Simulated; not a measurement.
Crystal: ZrO2.

```
Zr O
1.0
     5.42060    0.00000    0.00000
    -1.93807    5.06841    0.00000
    -1.70992   -2.48582    4.88659
Zr O
3 6
Direct
  0.50000 0.00000 0.00000
  0.68254 0.81711 0.49966
  0.31746 0.18289 0.50034
  0.32644 0.82661 0.23045
  0.87397 0.03165 0.28554
  0.46460 0.62533 0.71211
  0.12603 0.96835 0.71446
  0.53540 0.37467 0.28789
  0.67356 0.17339 0.76955
```

The cell comes from a database or a generator and needn't be the stable form of this composition.

Base run:

```yaml
Program: an electronic-structure code
Functional: PBE
Potentials_or_basis: built-in PAW
Cutoff: "420 eV (not typed: the program's choice for these potentials)"
k_mesh: 8 × 8 × 8
Occupations: fermi-dirac, width 0.05 eV
Spin: no spin polarisation
```

Its results: band gap on the k mesh 4.07 eV, indirect (least direct gap 4.45 eV); pressure 2.4 GPa; largest force 0.163 eV/Å.

**Question.** The run is repeated on the same cell with these changes: functional from PBE to r2SCAN; cutoff from 420 eV (not typed: the program's choice for these potentials) to 500 eV (not typed: the program's choice for these potentials); k mesh from 8 × 8 × 8 to 5 × 5 × 5. What comes out?

**Answer.** Band gap on the k mesh 4.62 eV, indirect (least direct gap 5.00 eV); pressure -0.2 GPa; largest force 0.024 eV/Å.

Several settings changed at once, so the effect can't be laid on one alone.

Caveats: odd divisions of the mesh miss points on the zone boundary, where band edges often lie, so the gap on the mesh can be too wide (some runs); the PAW data sets come from PBE, with cores solved anew for the run's functional, which leaves a small shift of forces and pressure (some runs); the density of states is complete only up to the lowest level of the last band computed (some runs).

A k mesh can miss the band edges.

Of two timed runs behind this (inputs of 9 atoms), the shorter needed 23 s of wall time and the longer 36 s, on 4 threads of Arm Neoverse V1. Among them: PBE single point, 23 s. Launch command: `dft run input.yaml --threads 4 --pin off --max-ram 11264MiB --backend cpu --events-out ev --progress --plain --runs-dir out`. The hosts were shared, so the times are rough. The program was a development build.
